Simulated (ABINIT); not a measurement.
# NbTe2 (P-3m1) in ABINIT: notebook

Aim: see how the results for NbTe2 move with the level of theory and the settings. Levels: LDA, PBEsol. Tasks: relaxation of cell and atoms.

Everything below comes from runs of ABINIT 10.8.3 (patched build). Logs are shortened: lines on timing, memory, paths and dates and some standing lists are left out, and cuts for length are marked. The log counts tension as positive stress, the text compression.

**1. The crystal as given**

Symmetry: P-3m1, No. 164, trigonal system. Conventional cell: a = 3.720 Å, b = 3.720 Å, c = 7.148 Å, α = 90.00°, β = 90.00°, γ = 120.00°. Te (site symmetry 3m) has 3 Nb at 2.81 Å as nearest neighbours. Nb (site symmetry -3m) is surrounded by 6 Te at 2.81 Å.

Measurements of this composition are mostly on another form, of space group No. 12.

**2. Relaxation of cell and atoms, LDA**

The input, run.abi:

```
# Pseudopotentials
pp_dirpath "./"
pseudos "Te.LDA_PW-JTH.xml, Nb.LDA_PW-JTH.xml"

# Structure
acell 3*1.0
rprim
     7.0306581664     0.0000000000     0.0000000000
    -3.5153290831     6.0887285773     0.0000000000
     0.0000000000     0.0000000000    13.5082658911
ntypat 2
znucl 52 41
natom 3
typat 1 1 2
xred
     0.3333333333     0.6666666667     0.2543677700
     0.6666666667     0.3333333333     0.7456322300
     0.0000000000     0.0000000000     0.0000000000
chkprim 0
chksymtnons 0
tolsym 1.0e-6

# Plane-wave basis
ecut 16.0
pawecutdg 32.0

# k points
kptopt 1
ngkpt 8 8 4
nshiftk 1
shiftk 0.0 0.0 0.0

# Exchange and correlation
ixc 7

# Bands and occupations
nband 17
occopt 3
tsmear 0.00183747

# SCF cycle
nstep 100
tolvrs 1.0e-9

# Output
iomode 3
prtwf 0
prtden 0
prteig 0
prtebands 0

# Relaxation
ionmov 22
ntime 60
tolmxf 5.0e-5
optcell 2
dilatmx 1.08
ecutsm 0.5
```

Potentials or basis: JTH PAW LDA v2.0.

On the command line:

```console
$ abinit run.abi > log 2>&1
```

run.abo:

```text
.Version 10.8.3 of ABINIT
 Symmetries : space group P-3 m 1 (#164); Bravais hP (primitive hexag.)
================================================================================
 Values of the parameters that define the memory need of the present run
     intxc =       0    ionmov =      22      iscf =      17    lmnmax =      18
     lnmax =       6     mgfft =      54  mpssoang =       3    mqgrid =    3716
     natom =       3  nloc_mem =       2    nspden =       1   nspinor =       1
    nsppol =       1      nsym =      12    n1xccc =       1    ntypat =       2
    occopt =       3   xclevel =       1
       mpw =        2245          nfft =       48600          nkpt =          35
 PAW method is used; the additional fine FFT grid is defined by:
   mgfftf=        80    nfftf =    128000
================================================================================
================================================================================

--------------------------------------------------------------------------------
------------- Echo of variables that govern the present computation ------------
--------------------------------------------------------------------------------
 -outvars: echo values of preprocessed input variables --------
            acell      1.0000000000E+00  1.0000000000E+00  1.0000000000E+00 Bohr
              amu      1.27600000E+02  9.29063800E+01
          chkprim           0
      chksymtnons           0
          dilatmx      1.08000000E+00
             ecut      1.60000000E+01 Hartree
           ecutsm      5.00000000E-01 Hartree
           ionmov          22
              ixc           7
         kptrlatt        8    0    0      0    8    0      0    0    4
          kptrlen      5.40330636E+01
            natom           3
            nband          17
            ngfft          30      30      54
          ngfftdg          40      40      80
             nkpt          35
            nstep         100
             nsym          12
            ntime          60
           ntypat           2
           occopt           3
          optcell           2
        pawecutdg      3.20000000E+01 Hartree
           prtden           0
        prtebands           0
           prteig           0
            prtwf           0
            rprim      7.0306581664E+00  0.0000000000E+00  0.0000000000E+00
                      -3.5153290831E+00  6.0887285773E+00  0.0000000000E+00
                       0.0000000000E+00  0.0000000000E+00  1.3508265891E+01
          spgroup         164
           tolsym      1.00000000E-06
           tolvrs      1.00000000E-09
           tsmear      1.83747000E-03 Hartree
            typat      1  1  2
           useylm           1
           xangst      3.5278179778E-11  2.1480109362E+00  1.8182885997E+00
                       1.8602320384E+00  1.0740054681E+00  5.3299778638E+00
                       0.0000000000E+00  0.0000000000E+00  0.0000000000E+00
            xcart      6.6666098000E-11  4.0591523849E+00  3.4360674713E+00
                       3.5153290832E+00  2.0295761924E+00  1.0072198420E+01
                       0.0000000000E+00  0.0000000000E+00  0.0000000000E+00
             xred      3.3333333333E-01  6.6666666667E-01  2.5436777000E-01
                       6.6666666667E-01  3.3333333333E-01  7.4563223000E-01
                       0.0000000000E+00  0.0000000000E+00  0.0000000000E+00
            znucl       52.00000   41.00000

================================================================================

 chkinp: Checking input parameters for consistency.

================================================================================
== DATASET  1 ==================================================================

--- !DatasetInfo
iteration_state: {dtset: 1, }
dimensions: {natom: 3, nkpt: 35, mband: 17, nsppol: 1, nspinor: 1, nspden: 1, mpw: 2245, }
cutoff_energies: {ecut:  16.0, pawecutdg:  32.0, }
electrons: {nelect:   2.50000000E+01, charge:   0.00000000E+00, occopt:   3.00000000E+00, tsmear:   1.83747000E-03, }
meta: {optdriver: 0, ionmov: 22, optcell: 2, iscf: 17, paral_kgb: 0, }
...

 Exchange-correlation functional for the present dataset will be:
  LDA: Perdew-Wang 92 LSD fit to Ceperley-Alder data - ixc=7
  J.P.Perdew and Y.Wang, PRB 45, 13244 (1992)

 Real(R)+Recip(G) space primitive vectors, cartesian coordinates (Bohr,Bohr^-1):
 R(1)=  7.0306582  0.0000000  0.0000000  G(1)=  0.1422342  0.0821190  0.0000000
 R(2)= -3.5153291  6.0887286  0.0000000  G(2)=  0.0000000  0.1642379  0.0000000
 R(3)=  0.0000000  0.0000000 13.5082659  G(3)=  0.0000000  0.0000000  0.0740287
 Unit cell volume ucvol=  5.7825873E+02 bohr^3
 Angles (23,13,12)=  9.00000000E+01  9.00000000E+01  1.20000000E+02 degrees

 Coarse grid specifications (used for wave-functions):

 getcut: wavevector=  0.0000  0.0000  0.0000  ngfft=  30  30  54
         ecut(hartree)=     18.662   => boxcut(ratio)=   2.05563

 Fine grid specifications (used for densities):

 getcut: wavevector=  0.0000  0.0000  0.0000  ngfft=  40  40  80
         ecut(hartree)=     37.325   => boxcut(ratio)=   2.06871

--- Pseudopotential description ------------------------------------------------
- pspini: atom type   1  psp file is ./Te.LDA_PW-JTH.xml
 Pseudopotential format is: paw10
 basis_size (lnmax)=  4 (lmn_size=  8), orbitals=   0   0   1   1
 Spheres core radius: rc_sph= 2.31107438
 Shapefunction is SIN type: shapef(r)=[sin(pi*r/rshp)/(pi*r/rshp)]**2
 Radius for shape functions =  2.10488624
 Compensation charge density is not taken into account in XC energy/potential

- pspini: atom type   2  psp file is ./Nb.LDA_PW-JTH.xml
 Pseudopotential format is: paw10
 basis_size (lnmax)=  6 (lmn_size= 18), orbitals=   0   0   1   1   2   2
 Spheres core radius: rc_sph= 2.22094190
 Shapefunction is BESSEL type: shapef(r,l)=aa(1,l)*jl(q(1,l)*r)+aa(2,l)*jl(q(2,l)*r)
 Radius for shape functions =  1.90969629
 Compensation charge density is not taken into account in XC energy/potential

   5.83869910E+03                                ecore*ucvol(ha*bohr**3)
--------------------------------------------------------------------------------

================================================================================

=== [ionmov=22] Limited-memory Broyden-Fletcher-Goldfarb-Shanno method
================================================================================

--- Iteration: ( 1/60) Internal Cycle: (1/1)
--------------------------------------------------------------------------------

---SELF-CONSISTENT-FIELD CONVERGENCE--------------------------------------------
[... 961 lines left out ...]
 Difference of energy with previous step (new-old):
           Absolute (Ha)=-1.60567E-05
           Relative     =-2.15150E-07

--- Iteration: (10/60) Internal Cycle: (1/1)
--------------------------------------------------------------------------------

---SELF-CONSISTENT-FIELD CONVERGENCE--------------------------------------------

--- !BeginCycle
iteration_state: {dtset: 1, itime: 10, icycle: 1, }
solver: {iscf: 17, nstep: 100, nline: 4, wfoptalg: 10, }
tolerances: {tolvrs: 1.00E-09, }
...
[... 93 lines left out ...]
 Difference of energy with previous step (new-old):
           Absolute (Ha)=-3.84880E-06
           Relative     =-5.15717E-08

 At Broyd/MD step  10, gradients are converged :
  max grad (force/stress) = 3.1125E-05 < tolmxf= 5.0000E-05 ha/bohr (free atoms)

================================================================================

 ----iterations are completed or convergence reached----

 Mean square residual over all n,k,spin=   21.566E-12; max=  12.720E-09
 reduced coordinates (array xred) for    3 atoms
       0.333333333333      0.666666666667      0.275098778587
       0.666666666667      0.333333333333      0.724901221413
      -0.000000000000      0.000000000000     -0.000000000000
 rms dE/dt=  1.6145E-06; max dE/dt=  3.4249E-06; dE/dt below (all hartree)
    1       0.000000000000     -0.000000000000      0.000003424897
    2      -0.000000000000     -0.000000000000     -0.000003424897
    3       0.000000000000      0.000000000000      0.000000000000

 cartesian coordinates (angstrom) at end:
    1      0.00000000003433     2.09011590866459     1.81619434334183
    2      1.81009347381243     1.04505795433230     4.78577732904558
    3     -0.00000000000000     0.00000000000000    -0.00000000000000

 cartesian forces (hartree/bohr) at end:
    1     -0.00000000000000    -0.00000000000000    -0.00000027452061
    2      0.00000000000000     0.00000000000000     0.00000027452061
    3      0.00000000000000    -0.00000000000000    -0.00000000000000
 frms,max,avg= 1.2941026E-07 2.7452061E-07   0.000E+00  0.000E+00  0.000E+00 h/b

 cartesian forces (eV/Angstrom) at end:
    1     -0.00000000000000    -0.00000000000000    -0.00001411641719
    2      0.00000000000000     0.00000000000000     0.00001411641719
    3      0.00000000000000    -0.00000000000000    -0.00000000000000
 frms,max,avg= 6.6545429E-06 1.4116417E-05   0.000E+00  0.000E+00  0.000E+00 e/A
 length scales=  6.841161855532  6.841161855377 12.475918351814 bohr
              =  3.620186947591  3.620186947508  6.601971672387 angstroms
 Fermi (or HOMO) energy (hartree) =  -0.08844   Average Vxc (hartree)=  -0.39556
 Eigenvalues (hartree) for nkpt=  35  k points:
 kpt#   1, nband= 17, wtk=  0.00391, kpt=  0.0000  0.0000  0.0000 (reduced coord)
  -2.11936   -1.24220   -1.24079   -1.24079   -0.57731   -0.51674   -0.31688   -0.17274
  -0.17274   -0.11618   -0.09115   -0.08949   -0.08949   -0.04757   -0.04757    0.03527
   0.03527
      occupation numbers for kpt#   1
   2.00000    2.00000    2.00000    2.00000    2.00000    2.00000    2.00000    2.00000
   2.00000    2.00000    1.62841    1.27952    1.27952    0.00000    0.00000    0.00000
   0.00000
 prteigrs : prtvol=0 or 1, do not print more k-points.

--- !EnergyTerms
iteration_state     : {dtset: 1, itime: 10, icycle: 1, }
comment             : Components of total free energy in Hartree
kinetic             :  1.80331529177476E+01
hartree             :  2.09919329534074E+01
xc                  : -1.47712733602278E+01
Ewald energy        : -5.26153840499641E+01
psp_core            :  1.15465757183305E+01
local_psp           : -6.93383471924964E+01
PAW spherical_terms :  1.15238991480383E+01
internal            : -7.46294438651646E+01
'-kT*entropy'       : -5.90358244051901E-04
total_energy        : -7.46300342234087E+01
total_energy_eV     : -2.03078668680395E+03
...

--- !EnergyTermsDC
iteration_state     : {dtset: 1, itime: 10, icycle: 1, }
comment             : '"Double-counting" decomposition of free energy'
band_energy         : -1.63124256748535E+01
Ewald energy        : -5.26153840499641E+01
psp_core            :  1.15465757183305E+01
xc_dc               : -2.18789802465839E+01
PAW spherical_terms :  4.63076920781046E+00
internal            : -7.46294450452606E+01
'-kT*entropy'       : -5.90358244051901E-04
total_energy_dc     : -7.46300354035046E+01
total_energy_dc_eV  : -2.03078671891600E+03
...

--- !EnergyTermsWithPAWCore
iteration_state     : {dtset: 1, itime: 10, icycle: 1, }
comment             : 'Components of total free energy, including PAW core contributions'
Total energy        : -1.73939832348543E+04
Total energy DC     : -1.73939832360344E+04
Total energy (eV)   : -4.73314396159739E+05
Total energy DC (eV): -4.73314396191851E+05
...

 rms coord change=  9.7727E-03   atom, delta coord (reduced):
     1        0.000000000000      0.000000000000      0.020731008587
     2        0.000000000000      0.000000000000     -0.020731008587
     3       -0.000000000000      0.000000000000     -0.000000000000

 Cartesian components of stress tensor (hartree/bohr^3)
  sigma(1 1)=  1.18560658E-07  sigma(3 2)=  0.00000000E+00
  sigma(2 2)=  1.18561609E-07  sigma(3 1)=  0.00000000E+00
  sigma(3 3)=  3.11251411E-07  sigma(2 1)= -3.75026279E-13

-Cartesian components of stress tensor (GPa)         [Pressure= -5.3779E-03 GPa]
- sigma(1 1)=  3.48817497E-03  sigma(3 2)=  0.00000000E+00
- sigma(2 2)=  3.48820298E-03  sigma(3 1)=  0.00000000E+00
- sigma(3 3)=  9.15733266E-03  sigma(2 1)= -1.10336541E-08

== END DATASET(S) ==============================================================
================================================================================

 -outvars: echo values of variables after computation  --------
            acell      6.8411618555E+00  6.8411618554E+00  1.2475918352E+01 Bohr
           etotal     -7.4630035404E+01
            fcart     -4.9855331906E-28 -7.5747340248E-29 -2.7452060701E-07
                       3.6735507720E-28  2.4239148881E-28  2.7452060701E-07
                       1.3119824186E-28 -1.6664414857E-28 -0.0000000000E+00
            rprim      1.0000000000E+00  0.0000000000E+00  0.0000000000E+00
                      -5.0000000000E-01  8.6602540379E-01  0.0000000000E+00
                       0.0000000000E+00  0.0000000000E+00  1.0000000000E+00
           strten      1.1856065754E-07  1.1856160950E-07  3.1125141081E-07
                       0.0000000000E+00  0.0000000000E+00 -3.7502627856E-13
           xangst      3.4326893985E-11  2.0901159087E+00  1.8161943433E+00
                       1.8100934738E+00  1.0450579543E+00  4.7857773290E+00
                      -3.8285803482E-27  4.1317805838E-27 -2.6781047508E-20
             xred      3.3333333333E-01  6.6666666667E-01  2.7509877859E-01
                       6.6666666667E-01  3.3333333333E-01  7.2490122141E-01
                      -3.9862463923E-28  1.3178792515E-27 -4.0565226325E-21
 Calculation completed.
```

It took 5.5 min on 1 thread of Arm Neoverse V2, shared host; peak memory 0.14 GiB.

Results:

- Free energy: -2030.7867 eV
- Relaxed volume: 24.98 Å³/atom
- Relaxed cell: a = 3.620 Å, b = 3.620 Å, c = 6.602 Å, α = 90.00°, β = 90.00°, γ = 120.00°
- Space group after relaxing (to 0.05 Å): P-3m1 (No. 164)
- Energy gained by relaxing: 48.2 meV/atom
- Ionic steps: 10
- Pressure after relaxing: 0.0 GPa
- Band gap on the k mesh: none (metal or under the smearing width)
- Valence electrons inside the program's atomic spheres: Te 3.18; Nb 10.12

Step by step:
| step | energy change (eV) | largest force (eV/Å) | pressure (GPa) | volume (Å³) |
| --- | --- | --- | --- | --- |
| 1 | 0.0000 | 0.2898 | -4.83 | 85.69 |
| 2 | -0.0349 | 0.0957 | -3.68 | 84.43 |
| 3 | -0.1066 | 0.3224 | 0.22 | 78.92 |
| 4 | -0.1219 | 0.0936 | 0.35 | 76.87 |
| 5 | -0.1254 | 0.0012 | -0.03 | 76.69 |
| 6 | -0.1323 | 0.1306 | -0.57 | 76.18 |
| 7 | -0.1393 | 0.1708 | -0.68 | 75.49 |
| 8 | -0.1440 | 0.0478 | 0.09 | 74.60 |
| 9 | -0.1444 | 0.0042 | -0.16 | 75.10 |
| 10 | -0.1445 | 0.0000 | -0.01 | 74.93 |

Final structure:
```
CELL_PARAMETERS angstrom
3.62019 0.00000 0.00000
-1.81009 3.13517 0.00000
0.00000 0.00000 6.60197
ATOMIC_POSITIONS crystal
Te 0.33333 0.66667 0.27510
Te 0.66667 0.33333 0.72490
Nb 0.00000 0.00000 0.00000
```

Levels at points of the mesh, in eV from the Fermi level:
```tsv
k point	band 10	band 11	band 12	band 13	band 14	band 15	band 16	band 17
(0.00, 0.00, 0.00)	-0.75	-0.07	-0.03	-0.03	1.11	1.11	3.37	3.37
(0.50, 0.00, 0.00)	-3.05	-2.51	-1.18	-0.88	1.52	1.80	2.88	4.11
(0.00, 0.00, 0.50)	-2.23	-0.05	-0.05	0.66	0.73	0.73	4.04	4.04
(0.50, 0.00, 0.50)	-2.78	-1.48	-1.24	-0.48	1.52	2.04	2.92	3.39
```

(Continued in part 2 of 2.)
